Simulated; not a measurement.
**Compressing BeCo: a fit and a missing row**

BeCo, Pm-3m, a = 2.566 Å. The structure is a COD entry; whether it is the stable form wasn't checked. The program: PBEsol, PAW, 420 eV, Γ-centred 16×16×16 mesh on 2 atoms, Gaussian smearing 0.10 eV; collinear spin, largest moment 0.4 μB. Symmetry fixes shape and atoms, so the cell is only scaled; pressure is positive in compression.

| V (Å³/atom) | P (GPa) |
| --- | --- |
| 7.940 | ? |
| 8.193 | 6.99 |
| 8.447 | 0.05 |
| 8.700 | -5.91 |
| 8.954 | -11.01 |

Task: Take V0 = 8.447 Å³/atom, count pressures from its P0 = 0.05 GPa, fit the third-order Birch–Murnaghan form to the other rows, and predict the missing pressure.

Result: With the Eulerian strain f = ½[(V0/V)^(2/3) − 1] and y = (P − P0)/[3f(1 + 2f)^(5/2)], the form is the line y = B0 + 1.5 B0 (B0′ − 4) f. Rows (f, y): 0.01028, 213.9; -0.00974, 214.3; -0.01906, 213.2. Means f = -0.006173, y = 213.80; Σ(Δf)² = 0.0004495, ΣΔfΔy = 0.007594; the slope is their ratio. y = 213.9 + 16.89 f GPa, so B0 = 213.9 GPa and B0′ = 4 + 2 × (16.89)/(3 × 213.9) = 4.05. At V = 7.940, f = 0.02106, y = 214.26 and P = 15.06 GPa. The run gave 15.08 GPa, so the fit is 0.02 GPa too low, within twice the rms miss on the fitted rows (0.02 GPa). The form still works here, 33 % of the fitted range beyond its end.

Wall-clock times with 2 atoms in the input, where recorded: PBEsol single point (4 runs), 9.2 to 10 s each; PBEsol cell relaxation, 22 s. They ran on one thread of Arm Neoverse V1. The times give a sense of scale, and aren't a controlled comparison. The hosts were shared, and the program was a development build.
